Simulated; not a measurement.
All cells below were computed with PBE (plane-wave PAW, no spin polarisation, atoms fixed as given).

Problem. Which of them gave these results: gap on the mesh 1.09 eV, pressure -0.1 GPa, largest force 0.09 eV/Å, largest positive Bader charge +2.50 e?
A.
ThSO (420 eV, 7×7×4 mesh on the cell that ran, as a rule the primitive one, fermi-dirac 0.0137 eV)
```
Th O S
1.0
     3.95399    0.00000    0.00000
     0.00000    3.95399    0.00000
     0.00000    0.00000    6.87840
Th O S
2 2 2
Cartesian
  0.0000 1.9770 1.3757
  1.9770 0.0000 5.5027
  0.0000 0.0000 0.0000
  1.9770 1.9770 0.0000
  0.0000 1.9770 4.3884
  1.9770 0.0000 2.4900
```
B.
SrCu4As2 (420 eV, 8×8×8 mesh on the cell that ran, as a rule the primitive one, fermi-dirac 0.1 eV)
```cif
data_structure
_symmetry_space_group_name_H-M 'R-3m:H'
_symmetry_Int_Tables_number 166
_cell_length_a 4.1818
_cell_length_b 4.1818
_cell_length_c 23.3337
_cell_angle_alpha 90.000
_cell_angle_beta 90.000
_cell_angle_gamma 120.000
_cell_volume 353.38
loop_
_atom_site_label
_atom_site_type_symbol
_atom_site_symmetry_multiplicity
_atom_site_Wyckoff_symbol
_atom_site_fract_x
_atom_site_fract_y
_atom_site_fract_z
_atom_site_occupancy
Sr1 Sr 3 a 0.00000 0.00000 0.00000 1
As1 As 6 c 0.33333 0.66667 0.91407 1
Cu1 Cu 6 c 0.33333 0.66667 0.81007 1
Cu2 Cu 6 c 0.66667 0.33333 0.77183 1
```
C.
BeBr2 (420 eV, 5×5×5 mesh on the cell that ran, as a rule the primitive one, fermi-dirac 0.1 eV)
Space group Ibam (No. 72). a = 5.545 Å, b = 10.290 Å, c = 5.484 Å, α = 90.00°, β = 90.00°, γ = 90.00°
```tsv
atom	site	symmetry	x	y	z
Br	8j	..m	0.2070	0.1117	0.5000
Be	4a	222	0.0000	0.0000	0.7500
```

Solution. A. The others gave SrCu4As2: no gap, 2.2 GPa; BeBr2: gap 5.52 eV, 4.7 GPa.

Origins: ThSO, a known structure type with other elements, at an estimated volume; SrCu4As2, a database entry at a rescaled volume; BeBr2, a known structure type with other elements, at an estimated volume. Caveats for one or more cells: no spin-orbit coupling, which can shift this gap by tenths of an eV.

Run times: 3 timed runs behind this (inputs of 6 to 7 atoms) needed 47 s to 2.1 min of wall time each, on one thread (processor not recorded). The program was a development build.
